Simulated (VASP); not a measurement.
Here is a VASP 6.6.1 calculation.

Contents of INCAR:

```
SYSTEM = Si
ALGO = Normal ; EDIFF = 1E-6
ENCUT = 520 ; GGA = PE
ISIF = 2 ; ISMEAR = 0
IVDW = 12 ; LASPH = .True.
LCHARG = .False. ; LREAL = .False.
LWAVE = .False. ; NBANDS = 8
NELM = 100 ; PREC = Accurate
SIGMA = 0.15
```

Contents of KPOINTS:

```
k-points
0
Gamma
  28 28 28
  0 0 0
```

File POSCAR:

```
Si
1.0
    0.0000000000      1.9480334539      1.9005204428
    1.9480334539      0.0000000000      1.9005204428
    1.9480334539      1.9480334539      0.0000000000
Si
1
Direct
    0.0000000000      0.0000000000      0.0000000000
```

Potentials or basis: VASP PAW PBE potentials, release 64 (Si).

Run with:

```bash
$ cat potpaw_PBE.64/Si/POTCAR > POTCAR
$ mpirun -np 1 vasp_std > vasp.out
```

Question: Predict the dispersion energy per atom.

Answer: -0.430 eV.

Question: Predict the pressure.

Answer: -4.7 GPa.

Stress tensor (GPa, compression positive):
```
-4.83  0.00  0.00
 0.00 -4.83  0.00
 0.00  0.00 -4.46
```

Caveat: the cell differs from its parent crystal (strain +0.025 along x and y, +0.000 along z); the cell stands under tension.

The PBE+D3(BJ) single point behind this took 79 s (wall time) on one MPI rank of Intel Xeon Platinum 8488C (Sapphire Rapids). The host was shared with other jobs, which can slow a run.
